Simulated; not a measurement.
# Mechanical response of TlI (Pm-3m)

```
CELL_PARAMETERS angstrom
4.24329 0.00000 0.00000
0.00000 4.24329 0.00000
0.00000 0.00000 4.24329
ATOMIC_POSITIONS crystal
Tl 0.00000 0.00000 0.00000
I 0.50000 0.50000 0.50000
```

Conventional cell: a = 4.243 Å, b = 4.243 Å, c = 4.243 Å, α = 90.00°, β = 90.00°, γ = 90.00°. Around Tl (atom 1) lie 8 I at 3.67 Å. I (atom 2) has 8 Tl at 3.67 Å as nearest neighbours.

Level of theory, where no other is named: r²SCAN, all-electron LAPW, scalar-relativistic. k mesh 6×6×6, strains of ±0.008, fixed occupations, basis error target 0.5 meV/atom. The cell was relaxed by PAW under this functional.

The cell is cubic and carries a residual pressure of 0.03 GPa at this level. Each strain component that symmetry leaves independent is applied at ±0.008, the ions relax wherever a strain frees them, and the stress (tension positive, GPa) is read. Shears are engineering strains, γ = 2ε.

```csv
strain,size,σxx,σyy,σzz,σyz,σxz,σxy
xx,-0.008,-0.3324,-0.1247,-0.1247,0.0000,0.0000,0.0000
xx,+0.008,0.2617,0.0625,0.0625,0.0000,0.0000,0.0000
yz,-0.008,-0.0307,-0.0300,-0.0300,-0.0530,0.0000,0.0000
yz,+0.008,-0.0307,-0.0300,-0.0300,0.0530,0.0000,0.0000
```

A central difference gives one constant, for example C11 ≈ (0.2617 − (-0.3324))/(0.016) = 37.1 GPa; the program then imposes the crystal's symmetry on the whole matrix.

What are the independent elastic constants?

C11 = 37.1, C12 = 11.7, C44 = 6.6 GPa.

Do they meet the Born conditions?

C11 − C12 = 25.4, C11 + 2C12 = 60.5 and C44 = 6.6 GPa must all be positive, so the crystal is elastically stable; that says nothing yet of its phonons.

What moduli does a random aggregate of grains have?

B = (C11 + 2C12)/3 = 20.2 GPa. G_V = (C11 − C12 + 3C44)/5 = 9.1 and G_R = 5(C11 − C12)C44/(4C44 + 3(C11 − C12)) = 8.2, so G_H = 8.6 GPa. Then E = 9BG/(3B + G) = 22.7 GPa, ν = (3B − 2G)/(6B + 2G) = 0.313 and B/G = 2.34, on the ductile side of Pugh's 1.75 (a rule of thumb, made for metals; it doesn't predict ductility here).

With the density of 7.200 g/cm³, how fast does sound travel, and what Debye temperature follows?

```tsv
direction	slow (m/s)	middle (m/s)	fast (m/s)
[100]	959	959	2271
[110]	959	1329	2076
[111]	1218	1218	2007
```

The mean of v⁻³ over directions and branches gives v_m = 1214 m/s and θ_D = (ħ/k_B) v_m (6π²n)^(1/3) = 107 K, n being atoms per volume. Young's modulus spans 18 to 32 GPa over directions, and the universal anisotropy index is 0.53.

How far do the constants move if PAW replaces LAPW in the same cell?

```json
{"constant": "C11", "LAPW (GPa)": "37.1", "PAW (GPa)": "37.1", "difference": "0.0"}
{"constant": "C12", "LAPW (GPa)": "11.7", "PAW (GPa)": "11.7", "difference": "0.0"}
{"constant": "C44", "LAPW (GPa)": "6.6", "PAW (GPa)": "6.6", "difference": "0.0"}
```

How do the constants change if the ions are clamped to the homogeneous strain?

None moves by more than 0.3 GPa: by symmetry a homogeneous strain puts no force on these sites.

What happens at 2 GPa (cell relaxed there)?

The volume falls to 0.9236 of its value, and C11 = 48.5, C12 = 20.2, C44 = 11.4 GPa (slopes of the stress), in this structure whether or not another phase takes over.

Keep in mind: no spin-orbit coupling on heavy atoms; the frozen-core PAW files of the compared runs were fitted under PBE, their cores solved anew for this functional.

Run times: 4 timed runs behind this (r2SCAN elastic-constant; inputs of 2 atoms) needed 38 to 98 s of wall time each, on one thread of Arm Neoverse V2. Launch command: `dft run input.yaml --threads 1 --pin off --max-ram 2560MiB --backend cpu --events-out ev --progress --plain --runs-dir out`. The hosts were shared, so the times are rough. The program was a development build.
